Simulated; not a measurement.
Starting structure of a cell relaxation (symmetry kept):

Space group F-43m (No. 216). a = 4.225 Å, b = 4.225 Å, c = 4.225 Å, α = 90.00°, β = 90.00°, γ = 90.00°
```csv
atom,site,symmetry,x,y,z
Fe,4a,-43m,0.0000,0.0000,0.0000
N,4c,-43m,0.2500,0.2500,0.2500
```

Theory: DFT PBE, scalar-relativistic, plane waves, PAW.

Plane waves to 420 eV, a k mesh through Γ of 18×18×18 on the computed 2-atom cell and Gaussian smearing (0.10 eV); no spin polarisation.

Question: What does it relax to?

Answer: The volume falls by 0.01 Å³/atom to 9.42 Å³/atom, and the energy changes by under 0.1 meV/atom. Final structure:
```
Fe N
1.0
     0.00000    2.11164    2.11164
     2.11164    0.00000    2.11164
     2.11164    2.11164    0.00000
Fe N
1 1
Direct
  0.00000 0.00000 0.00000
  0.75000 0.75000 0.75000
```

Course of the relaxation (steps run on the plane waves of an earlier cell, and the basis is chosen afresh near the end, so energy and pressure can step there; trial steps that raised the energy were taken back; energies are free energies):

| step | P (GPa) | V (Å³/atom) |
| --- | --- | --- |
| 1 | -0.37 | 9.43 |
| 2 | -0.18 | 9.42 |
| 3 | 0.00 | 9.42 |
| 4 | -0.01 | 9.42 |

Spin polarisation was left out, and a magnetic state may lie lower.

Cost: a run of the PBE cell relaxation behind this (2 atoms in its input) took 28 s of wall time on one thread of Arm Neoverse V1. The command was `dft run input.yaml --threads 1 --pin off --max-ram 2560MiB --backend cpu --events-out ev --progress --plain --runs-dir out`. The host was shared, so the time is rough. The program was a development build.
